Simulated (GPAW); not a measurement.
## ZrTiN2: band structure with PBEsol+U

ZrTiN2:

```xyz
4
Lattice="3.1587 0.0000 0.0000 0.0000 3.1587 0.0000 0.0000 0.0000 4.4597" Properties=species:S:1:pos:R:3 pbc="T T T"
Zr    0.0000    0.0000    0.0000
Ti    1.5794    1.5794    2.2298
N     1.5794    1.5794    0.0000
N     0.0000    0.0000    2.2298
```

The cell comes from a database or a generator and needn't be the stable form of this composition.

- Program: GPAW 26.7.0
- Task: band structure
- Functional: PBEsol
- Potentials or basis: PAW data sets generated in the run's folder for this functional
- Cutoff: 800 eV
- Basis: pw
- k mesh: 7 × 7 × 5
- Occupations: fermi-dirac, width 0.05 eV
- Spin: no spin polarisation
- Hubbard terms: Ti d U = 3 eV
- Maxiter: 150
- Band path: GXMGZRAZ,XR,MA
- Band points: 80

- Pressure: -9.5 GPa
- Band gap along the path: none (metal or under the smearing width)

Stress tensor (GPa, compression positive):
```
 -8.94   0.00   0.00
  0.00  -8.94   0.00
  0.00   0.00 -10.63
```

Levels at the corners of the path, in eV from the Fermi level:
| point | band 15 | band 16 | band 17 | band 18 | band 19 | band 20 |
| --- | --- | --- | --- | --- | --- | --- |
| Γ | -2.46 | -2.46 | -2.39 | -0.55 | -0.55 | -0.47 |
| X | -4.80 | -4.20 | 0.61 | 1.06 | 1.47 | 2.22 |
| M | -3.20 | -3.12 | -3.12 | -2.77 | 1.74 | 2.03 |
| Γ | -2.46 | -2.46 | -2.39 | -0.55 | -0.55 | -0.47 |
| Z | -3.24 | -3.24 | -2.33 | -1.81 | 1.04 | 1.34 |
| R | -5.15 | -5.13 | 1.36 | 1.55 | 1.64 | 3.38 |
| A | -4.40 | -4.40 | 0.49 | 0.49 | 1.50 | 1.50 |
| Z | -3.24 | -3.24 | -2.33 | -1.81 | 1.04 | 1.34 |
| X | -4.80 | -4.20 | 0.61 | 1.06 | 1.47 | 2.22 |
| R | -5.15 | -5.13 | 1.36 | 1.55 | 1.64 | 3.38 |
| M | -3.20 | -3.12 | -3.12 | -2.77 | 1.74 | 2.03 |
| A | -4.40 | -4.40 | 0.49 | 0.49 | 1.50 | 1.50 |

It took 120 s on 1 thread of Arm Neoverse V2 (shared host), peak memory 0.43 GiB.

Caveat: U without spin polarisation on a metal has little footing.
